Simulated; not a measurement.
Defect calculation, host MgO

These are results of DFT PBEsol, scalar-relativistic, plane waves, PAW, not measurements. Settings: 420 eV cutoff, 2×2×2 k-mesh, shifted by half a step, Gaussian smearing of 0.01 eV, collinear spin in charge 0 alone.

Host crystal, relaxed:

```
Mg O
1.0
     0.00000    2.10702    2.10702
     2.10702    0.00000    2.10702
     2.10702    2.10702    0.00000
Mg O
1 1
Cartesian
  0.0000 0.0000 0.0000
  2.1070 2.1070 2.1070
```

Supercell of 32 atoms, rows in host cell vectors: -1 3 -1; -1 -1 -1; -1 -1 3. Atoms relax at the host's cell from a start displaced at random by 0.06 Å near the defect, so other minima may exist. The cell is small, so energies carry finite-size errors of tenths of an eV. The host's Kohn–Sham gap is 4.62 eV. Atoms are taken from and returned to the elements' standard states. Charged cells are corrected for image charges with the computed static dielectric tensor (mean 10.4) and aligned with the host's potential at far atoms (alignment terms reach 0.28 eV; the program doubts the alignment in some charges, where it is up to 0.28 eV). No band-filling term is added, and the Fermi level counts from the host's valence band top.

The defect is a foreign atom on a Mg site at (0.000, 0.000, 0.000) of the host cell.

| charge | E_f at the valence band top (eV) | over the neutral state (eV) | moment (μB) | largest move (Å) | atoms near the site |
| --- | --- | --- | --- | --- | --- |
| 0 | 3.56 | 0.00 | 1.00 | 0.04 | 6 O at 2.15 Å |
| -1 | 3.61 | 0.05 | 0.00 | 0.05 | 3 O at 2.15 Å, 3 O at 2.16 Å |

Among the charges computed the stable one is 0 at the valence band top, changing to -1 at 0.05 eV. In charge 0 the cell has partly filled bands: a level of the defect may be part filled, the carrier may sit in the host's bands, or levels may cross between the k points, so transitions that involve it are doubtful. Without the alignment that the program doubts, the level (0/-1) would lie at -0.23 eV, outside the gap, so these runs don't decide whether the defect changes charge there.

Question: Which element is it? Judge by the nearest distance in charge 0 and covalent radii.
A. Cs
B. F
C. Be
D. Y
E. Li

Answer: E. The nearest neighbour is O at 2.15 Å, and the summed covalent radii with O are 1.62 Å for Be, 3.10 Å for Cs, 1.23 Å for F, 1.94 Å for Li, 2.56 Å for Y, so Li fits best. Bonds can miss such sums by a tenth of an ångström or more.

Cost: 3 runs of about 16 core-minutes in all, on AMD EPYC (Zen 3) (shared hosts).